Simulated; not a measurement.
# HfIr3: response to equal strain of all cell vectors

The task here is to estimate one member of a computed series from the others.

Method: DFT PBEsol, scalar-relativistic, plane waves, PAW.

2 further runs of the same task are left out: 2 set aside as unsound or not needed.

### The starting structure

It takes space group Pm-3m (No. 221, cubic). The conventional cell has a = 3.924 Å, b = 3.924 Å, c = 3.924 Å, α = 90.00°, β = 90.00°, γ = 90.00°. Hf (site symmetry m-3m) has 12 Ir at 2.77 Å in its first shell of neighbours. Ir (site symmetry 4/mmm) is surrounded by 4 Hf at 2.77 Å and 8 Ir at 2.77 Å.

Coordinates:

```cif
data_structure
_symmetry_space_group_name_H-M 'Pm-3m'
_symmetry_Int_Tables_number 221
_cell_length_a 3.9237
_cell_length_b 3.9237
_cell_length_c 3.9237
_cell_angle_alpha 90.000
_cell_angle_beta 90.000
_cell_angle_gamma 90.000
_cell_volume 60.41
loop_
_atom_site_label
_atom_site_type_symbol
_atom_site_symmetry_multiplicity
_atom_site_Wyckoff_symbol
_atom_site_fract_x
_atom_site_fract_y
_atom_site_fract_z
_atom_site_occupancy
Hf1 Hf 1 a 0.00000 0.00000 0.00000 1
Ir1 Ir 3 c 0.00000 0.50000 0.50000 1
```

It is the result of an earlier relaxation at this level (volume 15.10 Å³/atom; gap on the mesh: none (metal)).

Set-up of the first run:

File input.yaml:

```yaml
crystal:
  lattice:
    - [3.9236770871, 0.0, 0.0]
    - [0.0, 3.9236770871, 0.0]
    - [0.0, 0.0, 3.9236770871]
  atoms:
    - { symbol: Hf, position: [0.0, 0.0, 0.0] }
    - { symbol: Ir, position: [0.0, 0.5, 0.5] }
    - { symbol: Ir, position: [0.5, 0.0, 0.5] }
    - { symbol: Ir, position: [0.5, 0.5, 0.0] }
basis:
  ecutwfc: 420
kpoints:
  mp_grid: { grid: [14, 14, 14] }
hamiltonian:
  xc: pbesol
scf:
  occupations: { method: gaussian, width: 0.1 }
output:
  forces: true
  stress: true
  eigenvalues: true
```

Run with:

```sh
dft run input.yaml --threads 1 --pin off --max-ram 2560MiB --backend cpu --events-out ev --progress --plain --runs-dir out
```

Among the steps run: Reference cell for the strains; The cell strained by -1.0 %; The cell strained by +1.0 %; Strain -2.0 %; Strain +2.0 %; The cell strained by -3.0 %; The cell strained by +3.0 %.

One of the session's tables, all rows but one given; the rest of the session is left out.

Lengths are those of the vectors of the cell that was run; stresses in GPa:

| strain (%) | ΔE (meV/atom) | a (Å) | b (Å) | c (Å) |
| --- | --- | --- | --- | --- |
| -3.0 | 130.2 | 3.806 | 3.806 | 3.806 |
| -2.0 | 55.5 | 3.845 | 3.845 | 3.845 |
| -1.0 | 13.3 | 3.884 | 3.884 | 3.884 |
| +0.0 | 0.0 | 3.924 | 3.924 | 3.924 |
| +1.0 | 12.7 | 3.963 | 3.963 | 3.963 |
| +2.0 | ? | ? | ? | ? |
| +3.0 | 105.1 | 4.041 | 4.041 | 4.041 |

**Question.** Estimate the row for strain (%) = +2.0.

Worked estimate for «ΔE (meV/atom)». A straight line through the neighbours (1.0, 12.7) and (3.0, 105.1) gives 12.7 + (105.1 − 12.7) × (2.0 − 1.0) / (3.0 − 1.0) = 58.9; a parabola fitted to 3 rows on both sides gives 47.7.

**Answer.** ΔE (meV/atom): 48.6; a (Å): 4.002; b (Å): 4.002; c (Å): 4.002. In «ΔE (meV/atom)» the line misses by +10.3 and the parabola by -0.9.

ΔE is over the unstrained cell. Stress in GPa, positive in compression, on the Cartesian axes of the input. 

Wall-clock times with 4 atoms in the input: PBEsol single point (7 runs), 9.4 to 14 s each on one thread of Intel Xeon Platinum 8488C (Sapphire Rapids); PBEsol cell relaxation, 50 s on one thread of Arm Neoverse V2. Each time covers all that its run computed. The hosts were shared, and the program was a development build.
